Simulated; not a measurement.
Space group Pm-3m (No. 221). a = 3.889 Å, b = 3.889 Å, c = 3.889 Å, α = 90.00°, β = 90.00°, γ = 90.00°
| atom | site | symmetry | x | y | z |
| --- | --- | --- | --- | --- | --- |
| Fe | 1a | m-3m | 0.0000 | 0.0000 | 0.0000 |
| Pt | 3c | 4/mm.m | 0.0000 | 0.5000 | 0.5000 |

Equation of state of this FePt3 structure (not necessarily the ground state), with shape and atoms relaxed at each volume where symmetry leaves them free. It has no gap at any of these volumes. These are results of DFT r2SCAN, scalar-relativistic, plane waves, PAW, not measurements.

Settings: cutoff 500 eV, Γ-centred mesh 12×12×12 on the computed 4-atom cell, Gaussian smearing of 0.10 eV; collinear spin.

```tsv
V (Å³/atom)	E − E(largest V) (meV/atom)	P (GPa)
13.824	10.05	17.81
14.265	-25.17	8.10
14.706	-35.98	0.01
15.148	-26.46	-6.73
15.589	0.00	-12.33
```

Fit a third-order Birch–Murnaghan equation to E(V).

V0 = 14.71 Å³/atom, B0 = 245 GPa, B0' = 5.1.

The state reached may not be the lowest one. Spin-orbit coupling is left out, which matters for the bands of heavy elements. Only parallel moments were tried here.

Cost: 5 runs of about 11 core-minutes in all, on Intel Xeon 6975P-C (Granite Rapids) (shared hosts).